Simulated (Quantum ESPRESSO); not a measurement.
# AgAu (R-3m) in Quantum ESPRESSO: reference runs

Aim: a first look at AgAu with PBEsol, on the cell as given and on a disturbed one.

Everything below comes from runs of Quantum ESPRESSO 7.5. Logs are shortened: lines on timing, memory, paths and dates and some standing lists are left out, and cuts for length are marked.

### Step 1. The crystal as given

It takes space group R-3m (No. 166, trigonal). The conventional cell has a = 2.915 Å, b = 2.915 Å, c = 14.192 Å, α = 90.00°, β = 90.00°, γ = 120.00°. Au (site symmetry -3m) is surrounded by 6 Ag at 2.90 Å and 6 Au at 2.92 Å. Ag (site symmetry -3m) is surrounded by 6 Au at 2.90 Å and 6 Ag at 2.92 Å.

The cell comes from a database or a generator and needn't be the stable form of this composition.

### Step 2. Single point, PBEsol

pw.in

```
&CONTROL
  calculation = 'scf'
  prefix = 'pwscf'
  outdir = './tmp'
  pseudo_dir = './pseudo'
  tprnfor = .true.
  tstress = .true.
  disk_io = 'low'
/
&SYSTEM
  ibrav = 0
  celldm(1) = 8
  nat = 2
  ntyp = 2
  ecutwfc = 56
  ecutrho = 448
  nbnd = 22
  occupations = 'smearing'
  smearing = 'fd'
  degauss = 0.00367493
/
&ELECTRONS
  conv_thr = 4d-10
  electron_maxstep = 120
  mixing_beta = 0.5
/
ATOMIC_SPECIES
Au   196.9666 au_pbesol_v1.uspp.F.UPF
Ag   107.8682 ag_pbesol_v1.4.uspp.F.UPF
CELL_PARAMETERS alat
  0.3443052339246   0.1987847194808   1.1174520039864
 -0.3443052339246   0.1987847194808   1.1174520039864
  0.0000000000000  -0.3975694389853   1.1174520039864
ATOMIC_POSITIONS crystal
Au     0.5000000000    0.5000000000    0.5000000000
Ag     0.0000000000    0.0000000000    0.0000000000
K_POINTS automatic
11 11 11 0 0 0
```

pp_density.in

```
&INPUTPP
  prefix = 'pwscf'
  outdir = './tmp'
  filplot = 'density.dat'
  plot_num = 0
/
&PLOT
  nfile = 1
  filepp(1) = 'density.dat'
  iflag = 3
  output_format = 6
  fileout = 'density.cube'
/
```

pp_potential.in

```
&INPUTPP
  prefix = 'pwscf'
  outdir = './tmp'
  filplot = 'potential.dat'
  plot_num = 11
/
&PLOT
  nfile = 1
  filepp(1) = 'potential.dat'
  iflag = 3
  output_format = 6
  fileout = 'potential.cube'
/
```

Potentials or basis: GBRV 1.5 PBEsol.

Run with:

```
OMP_NUM_THREADS=1 mpirun -n 2 pw.x -nk 2 -in pw.in > pw.out
OMP_NUM_THREADS=1 mpirun -n 1 pp.x -in pp_density.in > pp_density.out
OMP_NUM_THREADS=1 mpirun -n 1 pp.x -in pp_potential.in > pp_potential.out
```

pw.out:

```text
This program is part of the open-source Quantum ESPRESSO suite
     for quantum simulation of materials; please cite
         "P. Giannozzi et al., J. Phys.:Condens. Matter 21 395502 (2009);
         "P. Giannozzi et al., J. Phys.:Condens. Matter 29 465901 (2017);
         "P. Giannozzi et al., J. Chem. Phys. 152 154105 (2020);
     in publications or presentations arising from this work. More details at

     Message from routine setup:
     using ibrav=0 with symmetry is DISCOURAGED, use correct ibrav instead

     K-points division:     npool     =       2
     Subspace diagonalization in iterative solution of the eigenvalue problem:
     a serial algorithm will be used

     G-vector sticks info
     --------------------
     sticks:   dense  smooth     PW     G-vecs:    dense   smooth      PW
     Sum        1783     895    299                37585    13267    2587

     Using Slab Decomposition

     bravais-lattice index     =            0
     lattice parameter (alat)  =       8.0000  a.u.
     unit-cell volume          =     234.9507 (a.u.)^3
     number of atoms/cell      =            2
     number of atomic types    =            2
     number of electrons       =        30.00
     number of Kohn-Sham states=           22
     kinetic-energy cutoff     =      56.0000  Ry
     charge density cutoff     =     448.0000  Ry
     scf convergence threshold =      4.0E-10
     mixing beta               =       0.5000
     number of iterations used =            8  plain     mixing
     Exchange-correlation= SLA  PW   PSX  PSC
                           (   1   4  10   8   0   0   0)

     celldm(1)=   8.000000  celldm(2)=   0.000000  celldm(3)=   0.000000
     celldm(4)=   0.000000  celldm(5)=   0.000000  celldm(6)=   0.000000

     crystal axes: (cart. coord. in units of alat)
               a(1) = (   0.344305   0.198785   1.117452 )
               a(2) = (  -0.344305   0.198785   1.117452 )
               a(3) = (   0.000000  -0.397569   1.117452 )

     reciprocal axes: (cart. coord. in units 2 pi/alat)
               b(1) = (  1.452200  0.838428  0.298298 )
               b(2) = ( -1.452200  0.838428  0.298298 )
               b(3) = (  0.000000 -1.676856  0.298298 )

     PseudoPot. # 1 for Au read from file:
     au_pbesol_v1.uspp.F.UPF
     Pseudo is Ultrasoft + core correction, Zval = 11.0
     Generated by new atomic code, or converted to UPF format
     Using radial grid of  985 points,  7 beta functions with:
                l(1) =   0
                l(2) =   0
                l(3) =   1
                l(4) =   1
                l(5) =   2
                l(6) =   2
                l(7) =   3
     Q(r) pseudized with  6 coefficients,  rinner =    1.900   1.900   1.900
                                                       1.900   1.900   1.900
                                                       1.900

     PseudoPot. # 2 for Ag read from file:
     ag_pbesol_v1.4.uspp.F.UPF
     Pseudo is Ultrasoft + core correction, Zval = 19.0
     Generated by new atomic code, or converted to UPF format
     Using radial grid of  887 points,  6 beta functions with:
                l(1) =   0
                l(2) =   0
                l(3) =   1
                l(4) =   1
                l(5) =   2
                l(6) =   2
     Q(r) pseudized with  6 coefficients,  rinner =    1.300   1.300   1.300
                                                       1.300   1.300

     atomic species   valence    mass     pseudopotential
     Au               11.00   196.96660     Au( 1.00)
     Ag               19.00   107.86820     Ag( 1.00)

     12 Sym. Ops., with inversion, found

   Cartesian axes

     site n.     atom                  positions (alat units)
         1        Au     tau(   1) = (   0.0000000  -0.0000000   1.6761780  )
         2        Ag     tau(   2) = (   0.0000000   0.0000000   0.0000000  )

     number of k points=   146  Fermi-Dirac smearing, width (Ry)=  0.0037

     Number of k-points >= 100: set verbosity='high' to print them.

     Dense  grid:    37585 G-vectors     FFT dimensions: (  64,  64,  64)

     Smooth grid:    13267 G-vectors     FFT dimensions: (  45,  45,  45)

     Check: negative core charge=   -0.000002

     Initial potential from superposition of free atoms

     starting charge      29.4998, renormalised to      30.0000
     Starting wfcs are   22 randomized atomic wfcs

     Self-consistent Calculation

     iteration #  1     ecut=    56.00 Ry     beta= 0.50
     Davidson diagonalization with overlap
     ethr =  1.00E-02,  avg # of iterations =  5.2

     total energy              =    -410.00909301 Ry
     estimated scf accuracy    <       0.86024743 Ry

     iteration #  2     ecut=    56.00 Ry     beta= 0.50
     Davidson diagonalization with overlap
     ethr =  2.87E-03,  avg # of iterations =  2.0

     total energy              =    -410.26180722 Ry
     estimated scf accuracy    <       0.22136907 Ry

     iteration #  3     ecut=    56.00 Ry     beta= 0.50
     Davidson diagonalization with overlap
     ethr =  7.38E-04,  avg # of iterations =  2.1

     total energy              =    -410.30528878 Ry
     estimated scf accuracy    <       0.01789404 Ry

     iteration #  4     ecut=    56.00 Ry     beta= 0.50
     Davidson diagonalization with overlap
     ethr =  5.96E-05,  avg # of iterations =  2.7

     total energy              =    -410.30905208 Ry
     estimated scf accuracy    <       0.00122913 Ry

     iteration #  5     ecut=    56.00 Ry     beta= 0.50
     Davidson diagonalization with overlap
     ethr =  4.10E-06,  avg # of iterations =  4.5

     total energy              =    -410.30928693 Ry
     estimated scf accuracy    <       0.00018717 Ry

     iteration #  6     ecut=    56.00 Ry     beta= 0.50
     Davidson diagonalization with overlap
     ethr =  6.24E-07,  avg # of iterations =  2.1

     total energy              =    -410.30933350 Ry
     estimated scf accuracy    <       0.00000775 Ry

     iteration #  7     ecut=    56.00 Ry     beta= 0.50
     Davidson diagonalization with overlap
     ethr =  2.58E-08,  avg # of iterations =  2.4

     total energy              =    -410.30933507 Ry
     estimated scf accuracy    <       0.00000012 Ry

     iteration #  8     ecut=    56.00 Ry     beta= 0.50
     Davidson diagonalization with overlap
     ethr =  3.98E-10,  avg # of iterations =  3.8

     total energy              =    -410.30933515 Ry
     estimated scf accuracy    <       0.00000003 Ry

     iteration #  9     ecut=    56.00 Ry     beta= 0.50
     Davidson diagonalization with overlap
     ethr =  1.16E-10,  avg # of iterations =  2.0

     total energy              =    -410.30933516 Ry
     estimated scf accuracy    <          6.6E-10 Ry

     iteration # 10     ecut=    56.00 Ry     beta= 0.50
     Davidson diagonalization with overlap
     ethr =  2.20E-12,  avg # of iterations =  2.3

     End of self-consistent calculation

     Number of k-points >= 100: set verbosity='high' to print the bands.

     the Fermi energy is    15.8649 ev

!    total energy              =    -410.30933516 Ry
     estimated scf accuracy    <          3.1E-11 Ry
     smearing contrib. (-TS)   =      -0.00021583 Ry
     internal energy E=F+TS    =    -410.30911933 Ry

     The total energy is F=E-TS. E is the sum of the following terms:
     one-electron contribution =    -139.16880815 Ry
     hartree contribution      =      92.16845050 Ry
     xc contribution           =     -90.64678233 Ry
     ewald contribution        =    -272.66197935 Ry

     convergence has been achieved in  10 iterations

     Forces acting on atoms (cartesian axes, Ry/au):

     atom    1 type  1   force =     0.00000000    0.00000000    0.00000000
     atom    2 type  2   force =     0.00000000    0.00000000    0.00000000

     Total force =     0.000000     Total SCF correction =     0.000000

     Computing stress (Cartesian axis) and pressure

          total   stress  (Ry/bohr**3)                   (kbar)     P=      -50.83
  -0.00039303  -0.00000000   0.00000000          -57.82       -0.00        0.00
   0.00000000  -0.00039303  -0.00000000            0.00      -57.82       -0.00
  -0.00000000  -0.00000000  -0.00025062           -0.00       -0.00      -36.87

=------------------------------------------------------------------------------=
   JOB DONE.
=------------------------------------------------------------------------------=
```

pp_density.out:

```text
This program is part of the open-source Quantum ESPRESSO suite
     for quantum simulation of materials; please cite
         "P. Giannozzi et al., J. Phys.:Condens. Matter 21 395502 (2009);
         "P. Giannozzi et al., J. Phys.:Condens. Matter 29 465901 (2017);
         "P. Giannozzi et al., J. Chem. Phys. 152 154105 (2020);
     in publications or presentations arising from this work. More details at

     IMPORTANT: XC functional enforced from input :
     Exchange-correlation= PBESOL
                           (   1   4  10   8   0   0   0)
     Any further DFT definition will be discarded
     Please, verify this is what you really want

     G-vector sticks info
     --------------------
     sticks:   dense  smooth     PW     G-vecs:    dense   smooth      PW
     Sum        1783     895    299                37585    13267    2587

     Using Slab Decomposition

     Check: negative core charge=   -0.000002

     Calling punch_plot, plot_num =   0
     Writing data to file  density.dat
     Reading data from file  density.dat

     Writing data to be plotted to file density.cube
     Plot Type: 3D                     Output format: Gaussian cube

=------------------------------------------------------------------------------=
   JOB DONE.
=------------------------------------------------------------------------------=
```

It took 91 s on 2 MPI ranks of Arm Neoverse V2, shared host; peak memory 0.44 GiB.

What came out:

```
Free energy            : -5582.5429 eV
Pressure               : -5.1 GPa
Band gap on the k mesh : none (metal or under the smearing width)
```

Levels at points of the mesh, in eV from the Fermi level:
```csv
k point,band 13,band 14,band 15,band 16,band 17,band 18
"(0.00, 0.00, 0.00)",-3.46,-2.38,-2.38,-0.66,3.31,14.46
```

### Step 3. Single point, PBEsol (atoms moved at random, drawn with an rms of 0.05 Å)

pw.in

```
&CONTROL
  calculation = 'scf'
  prefix = 'pwscf'
  outdir = './tmp'
  pseudo_dir = './pseudo'
  tprnfor = .true.
  tstress = .true.
  disk_io = 'nowf'
/
&SYSTEM
  ibrav = 0
  nat = 2
  ntyp = 2
  ecutwfc = 56
  ecutrho = 448
  nbnd = 22
  occupations = 'smearing'
  smearing = 'fd'
  degauss = 0.00367493
/
&ELECTRONS
  conv_thr = 4d-10
  electron_maxstep = 120
  mixing_beta = 0.5
/
ATOMIC_SPECIES
Au   196.9666 au_pbesol_v1.uspp.F.UPF
Ag   107.8682 ag_pbesol_v1.4.uspp.F.UPF
CELL_PARAMETERS angstrom
   1.4575878671    0.8415387474    4.7306410783
  -1.4575878671    0.8415387474    4.7306410783
   0.0000000000   -1.6830774949    4.7306410783
ATOMIC_POSITIONS crystal
Au     0.4919410000    0.4940020000    0.5193420000
Ag     0.0008980000   -0.0058140000    0.0024260000
K_POINTS automatic
11 11 11 0 0 0
```

Potentials or basis: GBRV 1.5 PBEsol.

Run with:

```
OMP_NUM_THREADS=1 mpirun -n 2 pw.x -nk 2 -in pw.in > pw.out
```

Wall time 6.3 min (2 MPI ranks of Arm Neoverse V2, shared host); peak memory 0.74 GiB.

It converged, with:

| Property | Result |
| --- | --- |
| Free energy | -5582.5379 eV |
| Pressure | -5.0 GPa |
| Largest force | 0.230 eV/Å |
| Band gap on the k mesh | none (metal or under the smearing width) |

Forces on the atoms (eV/Å):
```
Au   0.015  0.040 -0.226
Ag  -0.015 -0.040  0.226
```

Stress tensor (GPa, compression positive):
```
-5.68  0.01 -0.04
 0.01 -5.76 -0.05
-0.04 -0.05 -3.49
```

Levels at points of the mesh, in eV from the Fermi level:
```
           k point  band 12  band 13  band 14  band 15  band 16  band 17  band 18  band 19
(0.00, 0.00, 0.00)    -3.47    -3.46    -2.38    -2.38    -0.66     3.31    14.46    15.45
```
